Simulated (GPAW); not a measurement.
# Cu2O (Cuprite) (Pn-3m) in GPAW: notebook

Aim: see how the results for Cu2O (Cuprite) move with the level of theory and the settings. Levels: RPBE+D4, revPBE+D3(BJ), revPBE+D4. Tasks: relaxation of cell and atoms.

Everything below comes from runs of GPAW 26.7.0. Logs are shortened: lines on timing, memory, paths and dates and some standing lists are left out, and cuts for length are marked. The log counts tension as positive stress, the text compression.

**1. The crystal as given**

The structure is cubic, space group Pn-3m (No. 224). The conventional cell has a = 4.260 Å, b = 4.260 Å, c = 4.260 Å, α = 90.00°, β = 90.00°, γ = 90.00°. Cu (site symmetry -3m) has 2 O at 1.84 Å as nearest neighbours. Around O (site symmetry -43m) lie 4 Cu at 1.84 Å.

**2. Relaxation of cell and atoms, RPBE+D4**

File run.py:

```python
from ase.calculators.mixing import SumCalculator
from ase.filters import FrechetCellFilter
from ase.io import read, write
from ase.optimize import BFGS
from dftd4.ase import DFTD4
from gpaw import GPAW, PW

atoms = read('POSCAR')

calc = GPAW(mode=PW(800),
            xc='RPBE',
            kpts={'size': (6, 6, 6), 'gamma': True},
            occupations={'name': 'fermi-dirac', 'width': 0.05},
            nbands=51,
            convergence={'density': 1e-05, 'forces': 0.0001},
            maxiter=150,
            txt='gpaw.txt')
atoms.calc = SumCalculator([calc, DFTD4(method='rpbe')])
opt = BFGS(FrechetCellFilter(atoms), trajectory='relax.traj', logfile='-')
done = opt.run(fmax=0.02, steps=60)
calc.write('gs.gpw')
write('result.traj', atoms)
print('Converged:', done)
print('Cell:', atoms.cell.cellpar().round(4))
print('Volume:', round(atoms.get_volume(), 4))
print(atoms.get_scaled_positions().round(5))
```

File POSCAR:

```
Cu2O
1.0
    4.2600000000      0.0000000000      0.0000000000
    0.0000000000      4.2600000000      0.0000000000
    0.0000000000      0.0000000000      4.2600000000
Cu O
4 2
Direct
    0.7500000000      0.2500000000      0.7500000000
    0.7500000000      0.7500000000      0.2500000000
    0.2500000000      0.7500000000      0.7500000000
    0.2500000000      0.2500000000      0.2500000000
    0.5000000000      0.5000000000      0.5000000000
    0.0000000000      0.0000000000      0.0000000000
```

Potentials or basis: the program's PAW data sets (release 1.2.1) made for this functional, pw.

On the command line:

```sh
$ OMP_NUM_THREADS=1 python run.py
```

gpaw.txt:

```text
__  _  _
 | _ |_)|_||  |
 |__||  | ||/\| - 26.7.0

Input parameters:
  mode=PW(ecut=800.0),
  convergence={'density': 1e-05, 'forces': 0.0001},
  kpts=MonkhorstPack(size=(6, 6, 6), gamma=True),
  maxiter=150,
  nbands=51,
  occupations=Occupations(name='fermi-dirac', width=0.05),
  xc=XC(name='RPBE')

Diagonalizing LCAO Hamiltonian
Converting LCAO to pw mode
    .---------.
   /|         |
  / | Cu      |
 *  |         |
 |  |  O CuCu |
 |  .---------.
 | /Cu       /
 |/         /
 O---------*

Atoms  # Å, Bohr magnetons
|   | symbol |        x |        y |        z |    initial magnetic moments |
|---|--------|----------|----------|----------|-----------------------------|
| 0 |     Cu | 3.195000 | 1.065000 | 3.195000 | ( 0.0000,  0.0000,  0.0000) |
| 1 |     Cu | 3.195000 | 3.195000 | 1.065000 | ( 0.0000,  0.0000,  0.0000) |
| 2 |     Cu | 1.065000 | 3.195000 | 3.195000 | ( 0.0000,  0.0000,  0.0000) |
| 3 |     Cu | 1.065000 | 1.065000 | 1.065000 | ( 0.0000,  0.0000,  0.0000) |
| 4 |      O | 2.130000 | 2.130000 | 2.130000 | ( 0.0000,  0.0000,  0.0000) |
| 5 |      O | 0.000000 | 0.000000 | 0.000000 | ( 0.0000,  0.0000,  0.0000) |

Unit cell  # Å
| periodic |        x |        y |        z |  lengths |    angles |
|----------|----------|----------|----------|----------|-----------|
|      yes | 4.260000 | 0.000000 | 0.000000 | 4.260000 | 90.000000 |
|      yes | 0.000000 | 4.260000 | 0.000000 | 4.260000 | 90.000000 |
|      yes | 0.000000 | 0.000000 | 4.260000 | 4.260000 | 90.000000 |

Number of symmetries: 24
Symmetry operations  # r_c * U_cc + t_c -> r_c
|    | kind |            matrix            |
|----|------|------------------------------|
|  0 |  E   |  1, 0, 0,  0, 1, 0,  0, 0, 1 |
|  1 |  σ   |  1, 0, 0,  0, 0, 1,  0, 1, 0 |
|  2 |  σ   |  1, 0, 0,  0, 0,-1,  0,-1, 0 |
|  3 |  C2  |  1, 0, 0,  0,-1, 0,  0, 0,-1 |
|  4 |  σ   |  0, 1, 0,  1, 0, 0,  0, 0, 1 |
|  5 |  C3  |  0, 1, 0,  0, 0, 1,  1, 0, 0 |
|  6 |  C3  |  0, 1, 0,  0, 0,-1, -1, 0, 0 |
|  7 |  S4  |  0, 1, 0, -1, 0, 0,  0, 0,-1 |
|  8 |  C3  |  0, 0, 1,  1, 0, 0,  0, 1, 0 |
[... 149 lines left out ...]
SCF iterations
|iter     | |      energy | eigst |  dens |force |
|---------|-|-------------|-------|-------|------|
|iter:   1| |  -30.656368 | +0.39 |       |      |
|iter:   2| |  -28.320444 | -1.55 | -0.98 |      |
|iter:   3| |  -24.773683 | -1.16 | -1.08 |      |
|iter:   4| |  -24.721251 | -2.98 | -1.70 |      |
|iter:   5| |  -24.703909 | -3.44 | -1.88 |      |
|iter:   6| |  -24.703557c| -4.18 | -2.38 |      |
|iter:   7| |  -24.703627c| -5.63 | -3.09 |      |
|iter:   8| |  -24.703645c| -6.07 | -3.62 |      |
|iter:   9| |  -24.703645c| -6.76 | -4.21 |      |
|iter:  10| |  -24.703645c| -7.43c| -4.42 |      |
|iter:  11| |  -24.703645c| -7.48c| -4.80 |      |
|iter:  12| |  -24.703645c| -8.29c| -5.80c|      |
|iter:  13| |  -24.703645c| -9.04c| -6.05c|-5.16c|

Converged in 13 steps
Energy contributions relative to reference atoms: (reference = -184194.475810)
[... 52 lines left out ...]
Forces  # eV/Ang
|        x |        y |        z |
|----------|----------|----------|
| -0.00001 |  0.00001 | -0.00001 |  # Cu   0
| -0.00001 | -0.00001 |  0.00001 |  # Cu   1
|  0.00001 | -0.00001 | -0.00001 |  # Cu   2
|  0.00001 |  0.00001 |  0.00001 |  # Cu   3
| -0.00000 |  0.00000 |  0.00000 |  # O    4
|  0.00000 |  0.00000 |  0.00000 |  # O    5

Interpolating wave functions to new cell

            Cu
                Cu
              O  Cu
          Cu

       O

Atoms  # Å, Bohr magnetons
|   | symbol |        x |         y |         z |    initial magnetic moments |
|---|--------|----------|-----------|-----------|-----------------------------|
| 0 |     Cu | 3.196374 |  1.065458 |  3.196374 | ( 0.0000,  0.0000,  0.0000) |
| 1 |     Cu | 3.196374 |  3.196374 |  1.065458 | ( 0.0000,  0.0000,  0.0000) |
| 2 |     Cu | 1.065458 |  3.196374 |  3.196374 | ( 0.0000,  0.0000,  0.0000) |
| 3 |     Cu | 1.065458 |  1.065458 |  1.065458 | ( 0.0000,  0.0000,  0.0000) |
| 4 |      O | 2.130916 |  2.130916 |  2.130916 | ( 0.0000,  0.0000,  0.0000) |
| 5 |      O | 0.000000 | -0.000000 | -0.000000 | ( 0.0000,  0.0000,  0.0000) |

Unit cell  # Å
| periodic |        x |        y |        z |  lengths |    angles |
|----------|----------|----------|----------|----------|-----------|
|      yes | 4.261833 | 0.000000 | 0.000000 | 4.261833 | 90.000000 |
|      yes | 0.000000 | 4.261833 | 0.000000 | 4.261833 | 90.000000 |
|      yes | 0.000000 | 0.000000 | 4.261833 | 4.261833 | 90.000000 |

Number of symmetries: 24
Symmetry operations  # r_c * U_cc + t_c -> r_c
|    | kind |            matrix            |
|----|------|------------------------------|
|  0 |  E   |  1, 0, 0,  0, 1, 0,  0, 0, 1 |
|  1 |  σ   |  1, 0, 0,  0, 0, 1,  0, 1, 0 |
|  2 |  σ   |  1, 0, 0,  0, 0,-1,  0,-1, 0 |
|  3 |  C2  |  1, 0, 0,  0,-1, 0,  0, 0,-1 |
|  4 |  σ   |  0, 1, 0,  1, 0, 0,  0, 0, 1 |
|  5 |  C3  |  0, 1, 0,  0, 0, 1,  1, 0, 0 |
|  6 |  C3  |  0, 1, 0,  0, 0,-1, -1, 0, 0 |
|  7 |  S4  |  0, 1, 0, -1, 0, 0,  0, 0,-1 |
|  8 |  C3  |  0, 0, 1,  1, 0, 0,  0, 1, 0 |
[... 215 lines left out ...]
Forces  # eV/Ang
|        x |        y |        z |
|----------|----------|----------|
|  0.00000 | -0.00000 |  0.00000 |  # Cu   0
|  0.00000 |  0.00000 | -0.00000 |  # Cu   1
| -0.00000 |  0.00000 |  0.00000 |  # Cu   2
| -0.00000 | -0.00000 | -0.00000 |  # Cu   3
| -0.00000 | -0.00000 | -0.00000 |  # O    4
| -0.00000 | -0.00000 | -0.00000 |  # O    5

Interpolating wave functions to new cell

            Cu
                Cu
              O  Cu
          Cu

       O

Atoms  # Å, Bohr magnetons
|   | symbol |        x |        y |        z |    initial magnetic moments |
|---|--------|----------|----------|----------|-----------------------------|
| 0 |     Cu | 3.213956 | 1.071318 | 3.213956 | ( 0.0000,  0.0000,  0.0000) |
| 1 |     Cu | 3.213956 | 3.213956 | 1.071318 | ( 0.0000,  0.0000,  0.0000) |
| 2 |     Cu | 1.071318 | 3.213956 | 3.213956 | ( 0.0000,  0.0000,  0.0000) |
| 3 |     Cu | 1.071318 | 1.071318 | 1.071318 | ( 0.0000,  0.0000,  0.0000) |
| 4 |      O | 2.142637 | 2.142637 | 2.142637 | ( 0.0000,  0.0000,  0.0000) |
| 5 |      O | 0.000000 | 0.000000 | 0.000000 | ( 0.0000,  0.0000,  0.0000) |

Unit cell  # Å
| periodic |         x |         y |         z |  lengths |    angles |
|----------|-----------|-----------|-----------|----------|-----------|
|      yes |  4.285275 |  0.000000 | -0.000000 | 4.285275 | 90.000000 |
|      yes | -0.000000 |  4.285275 | -0.000000 | 4.285275 | 90.000000 |
|      yes |  0.000000 | -0.000000 |  4.285275 | 4.285275 | 90.000000 |

Number of symmetries: 24
Symmetry operations  # r_c * U_cc + t_c -> r_c
|    | kind |            matrix            |
|----|------|------------------------------|
|  0 |  E   |  1, 0, 0,  0, 1, 0,  0, 0, 1 |
|  1 |  σ   |  1, 0, 0,  0, 0, 1,  0, 1, 0 |
|  2 |  σ   |  1, 0, 0,  0, 0,-1,  0,-1, 0 |
|  3 |  C2  |  1, 0, 0,  0,-1, 0,  0, 0,-1 |
|  4 |  σ   |  0, 1, 0,  1, 0, 0,  0, 0, 1 |
|  5 |  C3  |  0, 1, 0,  0, 0, 1,  1, 0, 0 |
|  6 |  C3  |  0, 1, 0,  0, 0,-1, -1, 0, 0 |
|  7 |  S4  |  0, 1, 0, -1, 0, 0,  0, 0,-1 |
|  8 |  C3  |  0, 0, 1,  1, 0, 0,  0, 1, 0 |
[... 217 lines left out ...]
Forces  # eV/Ang
|        x |        y |        z |
|----------|----------|----------|
| -0.00002 |  0.00002 | -0.00002 |  # Cu   0
| -0.00002 | -0.00002 |  0.00002 |  # Cu   1
|  0.00002 | -0.00002 | -0.00002 |  # Cu   2
|  0.00002 |  0.00002 |  0.00002 |  # Cu   3
|  0.00000 |  0.00000 | -0.00000 |  # O    4
| -0.00000 | -0.00000 |  0.00000 |  # O    5

# Writing to gs.gpw (mode='')
```

Wall time 1.9 min (1 thread of Intel Xeon 6975P-C (Granite Rapids), shared host); peak memory 0.34 GiB.

What came out:

| Item | Value |
| --- | --- |
| Free energy | -28.8772 eV |
| Relaxed volume | 13.12 Å³/atom |
| Relaxed cell | a = 4.285 Å, b = 4.285 Å, c = 4.285 Å, α = 90.00°, β = 90.00°, γ = 90.00° |
| Space group after relaxing (to 0.05 Å) | Pn-3m (No. 224) |
| Energy gained by relaxing | 2.6 meV/atom |
| Ionic steps | 3 |
| Pressure after relaxing | 0.0 GPa |
| Band gap on the k mesh | 0.51 eV, direct |
| Dispersion energy per atom | -0.682 eV |

The path:
```csv
step,energy change (eV),largest force (eV/Å),pressure (GPa),volume (Å³)
1,0.0000,0.0000,2.25,77.31
2,-0.0018,0.0000,2.08,77.41
3,-0.0153,0.0000,0.04,78.69
```

Final structure:
```
CELL_PARAMETERS angstrom
4.28527 0.00000 0.00000
0.00000 4.28527 0.00000
0.00000 0.00000 4.28527
ATOMIC_POSITIONS crystal
Cu 0.75000 0.25000 0.75000
Cu 0.75000 0.75000 0.25000
Cu 0.25000 0.75000 0.75000
Cu 0.25000 0.25000 0.25000
O 0.50000 0.50000 0.50000
O 0.00000 0.00000 0.00000
```

Caveat: with these Cu and Au data sets, volumes or pressures lay over 1.5 % or 2 GPa off other programs in two to four cells of ten; the real-space grid changes only in steps as the cell moves. Expect the measured gap to be larger: semilocal functionals such as RPBE lack the derivative discontinuity.

**3. Relaxation of cell and atoms, revPBE+D3(BJ)**

File run.py:

```python
from ase.calculators.mixing import SumCalculator
from ase.filters import FrechetCellFilter
from ase.io import read, write
from ase.optimize import FIRE
from dftd3.ase import DFTD3
from gpaw import GPAW, PW

atoms = read('Cu2O.xyz')

calc = GPAW(mode=PW(800),
            xc='revPBE',
            kpts={'size': (6, 6, 6), 'gamma': True},
            occupations={'name': 'fermi-dirac', 'width': 0.05},
            nbands=51,
            convergence={'density': 1e-05, 'forces': 0.0001},
            maxiter=150,
            txt='gpaw.txt')
atoms.calc = SumCalculator([calc, DFTD3(method='revpbe', damping='d3bj')])
opt = FIRE(FrechetCellFilter(atoms), trajectory='relax.traj', logfile='-')
done = opt.run(fmax=0.01, steps=40)
calc.write('gs.gpw')
write('result.traj', atoms)
print('Converged:', done)
print('Cell:', atoms.cell.cellpar().round(4))
print('Volume:', round(atoms.get_volume(), 4))
print(atoms.get_scaled_positions().round(5))
```

File Cu2O.xyz:

```xyz
6
Lattice="4.2600000000 0.0000000000 0.0000000000 0.0000000000 4.2600000000 0.0000000000 0.0000000000 0.0000000000 4.2600000000" Properties=species:S:1:pos:R:3 pbc="T T T"
Cu     3.1950000000      1.0650000000      3.1950000000
Cu     3.1950000000      3.1950000000      1.0650000000
Cu     1.0650000000      3.1950000000      3.1950000000
Cu     1.0650000000      1.0650000000      1.0650000000
O      2.1300000000      2.1300000000      2.1300000000
O      0.0000000000      0.0000000000      0.0000000000
```

Potentials or basis: the program's PAW data sets (release 1.2.1) made for this functional, pw.

On the command line:

```sh
$ OMP_NUM_THREADS=1 python run.py
```

Wall time 4.3 min (1 thread of Intel Xeon 6975P-C (Granite Rapids), shared host); peak memory 0.38 GiB.

Results (log left out):

* Free energy: -28.7461 eV
* Relaxed volume: 13.03 Å³/atom
* Relaxed cell: a = 4.276 Å, b = 4.276 Å, c = 4.276 Å, α = 90.00°, β = 90.00°, γ = 90.00°
* Space group after relaxing (to 0.05 Å): Pn-3m (No. 224)
* Energy gained by relaxing: 1.0 meV/atom
* Ionic steps: 8
* Pressure after relaxing: -0.1 GPa
* Band gap on the k mesh: 0.52 eV, direct
* Dispersion energy per atom: -0.594 eV

The path:
| step | energy change (eV) | largest force (eV/Å) | pressure (GPa) | volume (Å³) |
| --- | --- | --- | --- | --- |
| 1 | 0.0000 | 0.0000 | 1.23 | 77.31 |
| 2 | -0.0004 | 0.0000 | 1.17 | 77.35 |
| 3 | -0.0013 | 0.0000 | 1.05 | 77.42 |
| 4 | -0.0022 | 0.0000 | 0.87 | 77.53 |
| 5 | -0.0035 | 0.0000 | 0.66 | 77.66 |
| 6 | -0.0047 | 0.0000 | 0.41 | 77.82 |
| 7 | -0.0056 | 0.0000 | 0.15 | 77.99 |
| 8 | -0.0062 | 0.0000 | -0.12 | 78.16 |

Final structure:
```
Cu O
1.0
     4.27561    0.00000    0.00000
     0.00000    4.27561    0.00000
     0.00000    0.00000    4.27561
Cu O
4 2
Direct
  0.75000 0.25000 0.75000
  0.75000 0.75000 0.25000
  0.25000 0.75000 0.75000
  0.25000 0.25000 0.25000
  0.50000 0.50000 0.50000
  0.00000 0.00000 0.00000
```

Levels at points of the mesh, in eV from the valence-band top:
| k point | band 26 | band 27 | band 28 | band 29 | band 30 | band 31 |
| --- | --- | --- | --- | --- | --- | --- |
| (0.00, 0.00, 0.00) | 0.00 | 0.00 | 0.00 | 0.52 | 1.28 | 1.28 |
| (0.50, 0.00, 0.00) | -1.19 | -0.38 | -0.38 | 2.25 | 2.25 | 4.25 |
| (0.50, 0.50, 0.00) | -1.20 | -0.64 | -0.64 | 1.93 | 1.93 | 3.84 |
| (0.50, 0.50, 0.50) | -0.56 | -0.56 | -0.56 | 2.48 | 2.48 | 2.48 |

Caveat: with these Cu and Au data sets, volumes or pressures lay over 1.5 % or 2 GPa off other programs in two to four cells of ten; the real-space grid changes only in steps as the cell moves.

**4. Relaxation of cell and atoms, revPBE+D4**

Edit run.py of step 3 so:

```diff
@@ -3,7 +3,7 @@
 from ase.io import read, write
-from ase.optimize import FIRE
-from dftd3.ase import DFTD3
+from ase.optimize import LBFGS
+from dftd4.ase import DFTD4
 from gpaw import GPAW, PW
 
-atoms = read('Cu2O.xyz')
+atoms = read('POSCAR')
 
@@ -17,5 +17,5 @@
             txt='gpaw.txt')
-atoms.calc = SumCalculator([calc, DFTD3(method='revpbe', damping='d3bj')])
-opt = FIRE(FrechetCellFilter(atoms), trajectory='relax.traj', logfile='-')
-done = opt.run(fmax=0.01, steps=40)
+atoms.calc = SumCalculator([calc, DFTD4(method='revpbe')])
+opt = LBFGS(FrechetCellFilter(atoms), trajectory='relax.traj', logfile='-')
+done = opt.run(fmax=0.02, steps=100)
 calc.write('gs.gpw')
```

POSCAR is that of step 2.

On the command line:

```sh
$ OMP_NUM_THREADS=1 python run.py
```

It took 1.9 min on 1 thread of Intel Xeon 6975P-C (Granite Rapids), shared host; peak memory 0.33 GiB.

Results (log left out):

| Item | Value |
| --- | --- |
| Free energy | -28.8251 eV |
| Relaxed volume | 13.05 Å³/atom |
| Relaxed cell | a = 4.278 Å, b = 4.278 Å, c = 4.278 Å, α = 90.00°, β = 90.00°, γ = 90.00° |
| Space group after relaxing (to 0.05 Å) | Pn-3m (No. 224) |
| Energy gained by relaxing | 1.5 meV/atom |
| Ionic steps | 3 |
| Pressure after relaxing | 0.0 GPa |
| Band gap on the k mesh | 0.52 eV, direct |
| Dispersion energy per atom | -0.606 eV |

The path:
```csv
step,energy change (eV),largest force (eV/Å),pressure (GPa),volume (Å³)
1,0.0000,0.0000,1.65,77.31
2,-0.0010,0.0000,1.52,77.38
3,-0.0090,0.0000,0.02,78.32
```

Final structure:
```
Cu O
1.0
     4.27845    0.00000    0.00000
     0.00000    4.27845    0.00000
     0.00000    0.00000    4.27845
Cu O
4 2
Cartesian
  3.2088 1.0696 3.2088
  3.2088 3.2088 1.0696
  1.0696 3.2088 3.2088
  1.0696 1.0696 1.0696
  2.1392 2.1392 2.1392
  0.0000 0.0000 0.0000
```

Levels at points of the mesh, in eV from the valence-band top:
```
           k point  band 25  band 26  band 27  band 28  band 29  band 30  band 31  band 32
(0.00, 0.00, 0.00)    -1.55     0.00     0.00     0.00     0.52     1.29     1.29     7.90
(0.50, 0.00, 0.00)    -1.18    -1.18    -0.38    -0.38     2.24     2.24     4.25     4.25
(0.50, 0.50, 0.00)    -1.20    -1.20    -0.64    -0.64     1.93     1.93     3.84     3.84
(0.50, 0.50, 0.50)    -0.97    -0.56    -0.56    -0.56     2.48     2.48     2.48     4.87
```

Caveat: with these Cu and Au data sets, volumes or pressures lay over 1.5 % or 2 GPa off other programs in two to four cells of ten; the real-space grid changes only in steps as the cell moves. Zero-point motion and thermal expansion aren't in these numbers.

**5. Summary**

| level | optimizer | fmax | max steps | gap on the mesh (eV) | pressure (GPa) | relaxed volume (Å³/atom) |
| --- | --- | --- | --- | --- | --- | --- |
| RPBE+D4 | BFGS | 0.02 eV/Å | 60 | 0.51 | 0.0 | 13.12 |
| revPBE+D3(BJ) | FIRE | 0.01 eV/Å | 40 | 0.52 | -0.1 | 13.03 |
| revPBE+D4 | LBFGS | 0.02 eV/Å | 100 | 0.52 | 0.0 | 13.05 |

Alike in all rows: task relaxation of cell and atoms; potentials or basis the program's PAW data sets (release 1.2.1) made for this functional, pw; no spin polarisation; cell relaxed; k mesh 6 × 6 × 6; cutoff (eV) 800; smearing fermi-dirac 0.05 eV.

Caveats: with these Cu and Au data sets, volumes or pressures lay over 1.5 % or 2 GPa off other programs in two to four cells of ten; the real-space grid changes only in steps as the cell moves.

Total energies depend on the potentials used, so only differences within one code and one set of settings carry meaning.
